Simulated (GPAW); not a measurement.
# InP (P6_3mc) in GPAW: further runs

The runs below take InP through relaxation of cell and atoms, single point, with r2SCAN, PBE, r2SCAN+D4, PBEsol+D3(BJ).

Program: GPAW 26.7.0. These are calculated values, not measurements. Logs are shortened: lines on timing, memory, paths and dates and some standing lists are left out, and cuts for length are marked. The log counts tension as positive stress, the text compression.

### Step 1. Starting point

Symmetry: P6_3mc, No. 186, hexagonal system. Conventional cell: a = 4.168 Å, b = 4.168 Å, c = 6.840 Å, α = 90.00°, β = 90.00°, γ = 120.00°. Around In (site symmetry 3m) lie 4 P at 2.55 to 2.56 Å. P (site symmetry 3m) has 4 In at 2.55 to 2.56 Å as nearest neighbours.

Measurements of this composition are mostly on another form, of space group No. 216.

### Step 2. Relaxation of cell and atoms, r2SCAN

Input file run.py:

```python
from ase.filters import FrechetCellFilter
from ase.io import read, write
from ase.optimize import LBFGS
from gpaw import GPAW, PW

atoms = read('InP.cif')

calc = GPAW(mode=PW(600),
            xc='MGGA_X_R2SCAN+MGGA_C_R2SCAN',
            kpts={'size': (5, 5, 3), 'gamma': True},
            occupations={'name': 'fermi-dirac', 'width': 0.05},
            nbands=31,
            convergence={'density': 1e-06, 'energy': 1e-06, 'eigenstates': 1e-10},
            maxiter=150,
            txt='gpaw.txt')
atoms.calc = calc
opt = LBFGS(FrechetCellFilter(atoms), trajectory='relax.traj', logfile='-')
done = opt.run(fmax=0.02, steps=40)
calc.write('gs.gpw')
write('result.traj', atoms)
print('Converged:', done)
print('Cell:', atoms.cell.cellpar().round(4))
print('Volume:', round(atoms.get_volume(), 4))
print(atoms.get_scaled_positions().round(5))
```

Input file InP.cif:

```cif
data_InP
_cell_length_a 4.16811065
_cell_length_b 4.16811065
_cell_length_c 6.83999007
_cell_angle_alpha 90.00000000
_cell_angle_beta 90.00000000
_cell_angle_gamma 120.00000000
_space_group_name_H-M_alt 'P1'
_space_group_name_Hall 'P 1'
_space_group_IT_number 1
loop_
_space_group_symop_operation_xyz
'x,y,z'
loop_
_atom_site_label
_atom_site_type_symbol
_atom_site_symmetry_multiplicity
_atom_site_Wyckoff_symbol
_atom_site_fract_x
_atom_site_fract_y
_atom_site_fract_z
_atom_site_occupancy
In1 In 1 a 0.3333333333 0.6666666667 0.0001962500 1
In2 In 1 a 0.6666666667 0.3333333333 0.5001962500 1
P1 P 1 a 0.3333333333 0.6666666667 0.3748047500 1
P2 P 1 a 0.6666666667 0.3333333333 0.8748047500 1
```

Potentials or basis: GPAW PAW data sets (gpaw-data 1.2.1), pw.

Run with:

```
$ OMP_NUM_THREADS=1 python run.py
```

gpaw.txt:

```text
__  _  _
 | _ |_)|_||  |
 |__||  | ||/\| - 26.7.0

Input parameters:
  mode=PW(ecut=600.0),
  convergence={'density': 1e-06, 'energy': 1e-06, 'eigenstates': 1e-10},
  kpts=MonkhorstPack(size=(5, 5, 3), gamma=True),
  maxiter=150,
  nbands=31,
  occupations=Occupations(name='fermi-dirac', width=0.05),
  xc=XC(name='MGGA_X_R2SCAN+MGGA_C_R2SCAN')

Diagonalizing LCAO Hamiltonian
Converting LCAO to pw mode

            P

            In
        P

        In

Atoms  # Å, Bohr magnetons
|   | symbol |         x |        y |        z |    initial magnetic moments |
|---|--------|-----------|----------|----------|-----------------------------|
| 0 |     In | -0.000000 | 2.406460 | 0.001342 | ( 0.0000,  0.0000,  0.0000) |
| 1 |     In |  2.084055 | 1.203230 | 3.421337 | ( 0.0000,  0.0000,  0.0000) |
| 2 |      P | -0.000000 | 2.406460 | 2.563661 | ( 0.0000,  0.0000,  0.0000) |
| 3 |      P |  2.084055 | 1.203230 | 5.983656 | ( 0.0000,  0.0000,  0.0000) |

Unit cell  # Å
| periodic |         x |        y |        z |  lengths |     angles |
|----------|-----------|----------|----------|----------|------------|
|      yes |  4.168111 | 0.000000 | 0.000000 | 4.168111 |  90.000000 |
|      yes | -2.084055 | 3.609690 | 0.000000 | 4.168111 |  90.000000 |
|      yes |  0.000000 | 0.000000 | 6.839990 | 6.839990 | 120.000000 |

Number of symmetries: 6
Symmetry operations  # r_c * U_cc + t_c -> r_c
|   | kind |            matrix            |
|---|------|------------------------------|
| 0 |  σ   |  1, 1, 0,  0,-1, 0,  0, 0, 1 |
| 1 |  E   |  1, 0, 0,  0, 1, 0,  0, 0, 1 |
| 2 |  C3  |  0, 1, 0, -1,-1, 0,  0, 0, 1 |
| 3 |  σ   |  0,-1, 0, -1, 0, 0,  0, 0, 1 |
| 4 |  σ   | -1, 0, 0,  1, 1, 0,  0, 0, 1 |
| 5 |  C3  | -1,-1, 0,  1, 0, 0,  0, 0, 1 |

BZ-sampling:
  Number of BZ points: 75
  Number of IBZ points: 12

  Monkhorst-Pack size: [5, 5, 3]
  Monkhorst-Pack shift: [0, 0, 0]

K-points  # in reciprocal-cell coordinates
|     |                                coordinates |     weight |
|-----|--------------------------------------------|------------|
|   0 | (  0.00000000,   0.00000000,   0.00000000) | 0.01333333 |
|   1 | (  0.00000000,   0.00000000,   0.33333333) | 0.02666667 |
|   2 | (  0.20000000,   0.00000000,  -0.33333333) | 0.08000000 |
|   3 | (  0.20000000,   0.00000000,   0.00000000) | 0.08000000 |
|   4 | (  0.20000000,   0.00000000,   0.33333333) | 0.08000000 |
|   5 | (  0.40000000,  -0.20000000,   0.00000000) | 0.08000000 |
|   6 | (  0.40000000,  -0.20000000,   0.33333333) | 0.16000000 |
|   7 | (  0.40000000,   0.00000000,  -0.33333333) | 0.08000000 |
|   8 | (  0.40000000,   0.00000000,   0.00000000) | 0.08000000 |
|   9 | (  0.40000000,   0.00000000,   0.33333333) | 0.08000000 |
| ... |                                            |            |
|  11 | (  0.40000000,   0.40000000,   0.33333333) | 0.16000000 |

Plane wave coefficients: 3441
Cutoff: 600.0 eV

Spin-components: 1 (collinear spins)
Bands:           31
Projectors:      22
Spin-degeneracy: 2
Datatype:        complex128

Parallelization:
  kpt:    1
  domain: 1
  band:   1

Density:
  Valence electrons: 36.0
  Components: 1
  Grid points: [24 24 40]
  Charge: 0.0  # |e|

Potential:
  Grid points: [24 24 40]

species:
  In:
    name:    Indium
    Z:       49.0
    valence: 13
    core:    36
    charge:  0.0  # [|e|]
    compensation charges:
      type: gauss
      rc: 0.36  # [Å]
      lmax: 2
    cutoffs:
      filter: 2.09  # [Å]
      core: 2.48  # [Å]
    projectors
    | kind |    occ | energy [eV] | rcut [Å] |
    |------|--------|-------------|----------|
    |   5s |  2.000 |      -8.203 |    1.185 |
    |   5p |  1.000 |      -2.521 |    1.244 |
    |   4d | 10.000 |     -18.629 |    1.148 |
    |    s |        |      19.008 |    1.185 |
    |    p |        |      24.691 |    1.244 |
    |    d |        |       8.583 |    1.148 |

    Using partial waves for In as LCAO basis

  P:
    name:    Phosphorus
    Z:       15.0
    valence: 5
    core:    10
    charge:  0.0  # [|e|]
    compensation charges:
      type: gauss
      rc: 0.30  # [Å]
      lmax: 2
    cutoffs:
      filter: 1.69  # [Å]
      core: 1.81  # [Å]
    projectors
    | kind |    occ | energy [eV] | rcut [Å] |
    |------|--------|-------------|----------|
    |   3s |  2.000 |     -13.968 |    0.953 |
    |   3p |  3.000 |      -5.506 |    0.953 |
    |    s |        |      13.244 |    0.953 |
    |    p |        |      21.705 |    0.953 |
    |    d |        |       0.000 |    0.953 |

    Using partial waves for P as LCAO basis

Reference energy: -338556.666638  # eV

eigensolver:
  PPCG
  Converge bands: occupied
  niter=2

density mixing:
  MSR1-Mixer
  Pratt-step length: 0.05
  Maximum mixing coefficient: 0.75
  Old densities: 10
  SVD Regularization: 0.005
  Good broyden scale: 1.0
  Trust region scale: 1.0
  Backstep threshold: 4.0
  History deletion threshold: 6.0
  Fourier metric: weight=20.0, sigma=0.015

occupation numbers:
  Fermi-Dirac:
    width: 0.0500  # eV

poisson solver:
  ecut: 4800.0  # eV

xc functional:
  name: MGGA_X_R2SCAN+MGGA_C_R2SCAN with 2 nearest neighbor stencil

convergence criteria:
- Maximum integral of absolute [dens]ity change: 1e-06 electrons / valence electron
- Maximum [total energy] change in last 3 cyles: 1e-06 eV / valence electron
- Maximum integral of absolute [eigenst]ate change: 1e-10 eV^2 / valence electron
maximum number of iterations: 150

SCF iterations
|iter     | |      energy | eigst |  dens |
|---------|-|-------------|-------|-------|
|iter:   1| |  -57.211853 | -0.21 |       |
|iter:   2| |  -53.426095 | -1.16 | -1.17 |
|iter:   3| |-2825418.481063 | +5.55 | -1.14 |
|iter:   4| |  -27.370013 | +1.98 | +2.01 |
|iter:   5| |  -52.969296 | +0.66 | -0.59 |
|iter:   6| |  -53.155588 | -1.09 | -1.84 |
|iter:   7| |  -53.152976 | -2.84 | -1.95 |
|iter:   8| |  -53.150743 | -3.99 | -2.24 |
|iter:   9| |  -53.150187 | -5.03 | -2.54 |
|iter:  10| |  -53.149642 | -5.01 | -2.67 |
|iter:  11| |  -53.149404 | -5.01 | -2.91 |
|iter:  12| |  -53.149394 | -6.07 | -3.52 |
|iter:  13| |  -53.149392c| -7.07 | -3.97 |
|iter:  14| |  -53.149392c| -8.06 | -4.44 |
|iter:  15| |  -53.149392c| -8.42 | -4.80 |
|iter:  16| |  -53.149392c|-10.28c| -5.80 |
|iter:  17| |  -53.149392c|-10.69c| -6.47c|

Converged in 17 steps
Energy contributions relative to reference atoms: (reference = -338556.666638)

Energy contributions:
  Kinetic:          49.485269
  Coulomb:         -45.215271
  Zero:              0.100070
  External:          0.000000
  Xc:              -57.519459
  Entropy:          -0.000001
  Spinorbit:         0.000000
  ----------------------------
  Free energy:     -53.149392
  Extrapolated:    -53.149392

dipole moment: (0.000001, 0.000002, -19.670353)  # |e|*Ang

Fermi level: 5.123
Eigenvalues  # (at kpt = [0.000, 0.000, 0.000])
| band index |      eig [eV] | occ [0-2] |
|------------|---------------|-----------|
|          0 |       -10.175 |     2.000 |
|        ... |               |           |
|         10 |        -7.347 |     2.000 |
|         11 |        -5.600 |     2.000 |
|         12 |        -1.265 |     2.000 |
|         13 |         3.513 |     2.000 |
|         14 |         3.513 |     2.000 |
|         15 |         4.456 |     2.000 |
[... 8 lines left out ...]
|         24 |        10.376 |     0.000 |
|         25 |        12.669 |     0.000 |
|        ... |               |           |
|         30 |        14.646 |     0.000 |

Gap: 1.083 eV
Transition (v -> c):
  (s=0, k=0, n=17, [0.00, 0.00, 0.00]) -> (s=0, k=0, n=18, [0.00, 0.00, 0.00])
No difference between direct/indirect transitions

Stress tensor  # eV/Ang^3
|         x |         y |         z |
|-----------|-----------|-----------|
|  0.000118 | -0.000000 | -0.000000 |
| -0.000000 |  0.000118 |  0.000000 |
| -0.000000 |  0.000000 |  0.000677 |

Forces  # eV/Ang
|        x |       y |        z |
|----------|---------|----------|
|  0.00000 | 0.00000 |  0.00829 |  # In   0
|  0.00000 | 0.00000 |  0.00830 |  # In   1
| -0.00000 | 0.00000 | -0.00783 |  # P    2
| -0.00000 | 0.00000 | -0.00783 |  # P    3

# Writing to gs.gpw (mode='')
```

It took 90 s on 1 thread of Arm Neoverse V2, shared host; peak memory 0.31 GiB.

Results:

```yaml
Free_energy: -53.1494 eV
Pressure_after_relaxing: 0.0 GPa
Largest_force_after_relaxing: 0.008 eV/Å
Band_gap_on_the_k_mesh: 1.08 eV, direct
```

Forces in eV/Å, atoms in the order of the input:
```
In   0.000  0.000  0.008
In   0.000  0.000  0.008
P    0.000  0.000 -0.008
P    0.000  0.000 -0.008
```

Final structure:
```cif
data_structure
_symmetry_space_group_name_H-M 'P 1'
_symmetry_Int_Tables_number 1
_cell_length_a 4.1681
_cell_length_b 4.1681
_cell_length_c 6.8400
_cell_angle_alpha 90.000
_cell_angle_beta 90.000
_cell_angle_gamma 120.000
_cell_volume 102.91
loop_
_atom_site_label
_atom_site_type_symbol
_atom_site_fract_x
_atom_site_fract_y
_atom_site_fract_z
_atom_site_occupancy
In1 In 0.33333 0.66667 0.00020 1
In2 In 0.66667 0.33333 0.50020 1
P1 P 0.33333 0.66667 0.37480 1
P2 P 0.66667 0.33333 0.87480 1
```

Levels at points of the mesh, in eV from the valence-band top:
```
           k point  band 16  band 17  band 18  band 19  band 20  band 21
(0.00, 0.00, 0.00)    -0.11     0.00     0.00     1.08     1.54     4.25
```

Caveat: the relaxation stopped at its first step, so nothing moved; the real-space grid changes only in steps as the cell moves; the PAW data sets were made with another functional, which shifts forces and pressure a little; spin-orbit coupling is left out, which moves the levels of the heavy elements.

(Part 1 of 2 ends here.)
